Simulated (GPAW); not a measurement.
## Sn: equation of state with BP86

Crystal: Sn.

```
Sn
1.0
     0.00000    3.23334    3.23334
     3.23334    0.00000    3.23334
     3.23334    3.23334    0.00000
Sn
2
Cartesian
  4.8500 4.8500 4.8500
  3.2333 3.2333 3.2333
```

This isn't the form of Sn at room conditions, which is tetragonal (white tin).

| Item | Value |
| --- | --- |
| Program | GPAW 26.7.0 |
| Task | equation of state |
| Functional | BP86 |
| Potentials or basis | PAW data sets generated in the run's folder for this functional |
| Cutoff | 600 eV |
| Basis | pw |
| k mesh | 6 × 6 × 6 |
| Occupations | fermi-dirac, width 0.05 eV |
| Spin | no spin polarisation |

```
Equilibrium volume : 36.84 Å³/atom (rough: see the caveat)
Bulk modulus       : 36 GPa (rough)
```

Energy against volume, from the lowest point:
```csv
volume (Å³/atom),energy (meV/atom)
31.775,99.50
32.451,70.84
33.127,47.71
33.803,29.54
34.479,15.83
35.155,6.12
35.831,0.00
```

Wall time 2.2 min on 1 thread of Arm Neoverse V1, with other jobs on the host, peak memory 0.23 GiB.

Caveat: the minimum lies near or beyond the end of the volumes run.
